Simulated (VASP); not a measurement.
**MoW: equation of state with LDA**

MoW:

```
W Mo
1.0
     1.56764   -2.22171    0.00000
     1.56764    2.22171    0.00000
     0.00000    0.00000    4.39960
W Mo
1 1
Direct
  0.50000 0.50000 0.50000
  0.00000 0.00000 0.00000
```

The cell comes from a database or a generator and needn't be the stable form of this composition.

| Property | Result |
| --- | --- |
| Program | VASP 6.6.1 |
| Task | equation of state |
| Functional | LDA |
| Potentials or basis | VASP PAW LDA potentials, release 64 (W_sv, Mo_sv) |
| Cutoff | 520 eV |
| k mesh | 8 × 8 × 6 |
| Occupations | fermi-dirac, width 0.05 eV |
| Spin | no spin polarisation |

| Property | Result |
| --- | --- |
| Equilibrium volume | 15.33 Å³/atom |
| Bulk modulus at fixed shape and positions | 315 GPa |
| Pressure derivative of the bulk modulus | 4.4 (rough: it moves with the points fitted) |

Energy against volume, from the lowest point:
```
volume (Å³/atom)  energy (meV/atom)
          14.710              26.09
          15.017               6.33
          15.323               0.00
          15.630               5.74
          15.936              22.31
```

All runs of the series together: 120 s on 1 thread of Intel(R) Xeon(R) Platinum 8488C (Sapphire Rapids), with other jobs on the host.

Caveat: the cell was scaled at fixed shape and fractional positions, which overstates the stiffness of a crystal with free parameters, most of all of layers and chains. The run has no spin-orbit coupling, so splittings on W are missing.
